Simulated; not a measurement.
# GeS: an axial (c/a) deformation path

An exercise on one series of results from a longer session: the logs are not shown, and one member is left open.

Program: an electronic-structure code. Level of theory: DFT PBEsol, scalar-relativistic, plane waves, PAW. These are calculated values, not measurements.

## The starting structure

It takes space group Cmcm (No. 63, orthorhombic). The conventional cell has a = 3.868 Å, b = 11.058 Å, c = 3.862 Å, α = 90.00°, β = 90.00°, γ = 90.00°. Ge (site symmetry m2m) has 1 S at 2.35 Å as nearest neighbours. Around S (site symmetry m2m) lie 1 Ge at 2.35 Å.

Structure file:

```cif
data_structure
_symmetry_space_group_name_H-M 'P 1'
_symmetry_Int_Tables_number 1
_cell_length_a 5.8575
_cell_length_b 5.8575
_cell_length_c 3.8618
_cell_angle_alpha 90.000
_cell_angle_beta 90.000
_cell_angle_gamma 141.439
_cell_volume 82.59
loop_
_atom_site_label
_atom_site_type_symbol
_atom_site_fract_x
_atom_site_fract_y
_atom_site_fract_z
_atom_site_occupancy
Ge1 Ge 0.86170 0.13830 0.25000 1
Ge2 Ge 0.13830 0.86170 0.75000 1
S1 S 0.64910 0.35090 0.25000 1
S2 S 0.35090 0.64910 0.75000 1
```

It goes back to an entry of the Materials Project, which need not be the stable form.

The cell is taken as given, not relaxed at this level.

Set-up of the first run:

At fixed volume and fractional coordinates, lengths along (0.000, 0.000, 1.000) are scaled against those across it; ρ is that ratio over its starting value.

input.yaml reads:

```yaml
crystal:
  lattice:
    - [2.041785925, -5.8367816074, 0.0]
    - [2.041785925, 5.8367816074, 0.0]
    - [0.0, 0.0, 3.4652149989]
  atoms:
    - { symbol: Ge, position: [0.86169985, 0.13830015, 0.25] }
    - { symbol: Ge, position: [0.13830015, 0.86169985, 0.75] }
    - { symbol: S, position: [0.64909672, 0.35090328, 0.25] }
    - { symbol: S, position: [0.35090328, 0.64909672, 0.75] }
basis:
  ecutwfc: 420
kpoints:
  mp_grid: { grid: [10, 10, 10] }
hamiltonian:
  xc: pbesol
scf:
  occupations: { method: gaussian, width: 0.05 }
output:
  forces: true
  stress: true
  eigenvalues: true
```

Steps of the session up to this table: ρ = 0.850; At ρ = 1.200; ρ = 0.920; ρ = 1.100.

One table of the session follows, with a row left open; its other results are not shown here.

The scan, with free energies counted from the undisturbed cell:

| ρ | ΔE (meV/atom) | pressure (GPa) | gap on the mesh (eV) |
| --- | --- | --- | --- |
| 0.850 | 75.9 | -2.3 | 0.00 |
| 0.920 | 18.8 | -2.1 | 0.00 |
| 1.000 | 0.0 | -1.8 | 0.56 |
| 1.100 | ? | ? | ? |
| 1.200 | 119.8 | 0.2 | 0.17 |

Q: Estimate the row for ρ = 1.100 from the others.

Worked estimate for «ΔE (meV/atom)». A straight line through the neighbours (1.000, 0.0) and (1.200, 119.8) gives 0.0 + (119.8 − 0.0) × (1.100 − 1.000) / (1.200 − 1.000) = 59.9; a parabola fitted to 3 rows on both sides gives 30.1.

**Answer.** ΔE (meV/atom): 36.4; pressure (GPa): -1.1; gap on the mesh (eV): 0.60. In «ΔE (meV/atom)» the line misses by +23.5 and the parabola by -6.3.

Where the gap reads zero, the mesh chosen for the insulator is on the coarse side.

Time and hardware: 4 of the runs behind this (PBEsol single point; inputs of 4 atoms) needed 10 to 13 s of wall time each, on one thread (processor not recorded). The program was a development build.
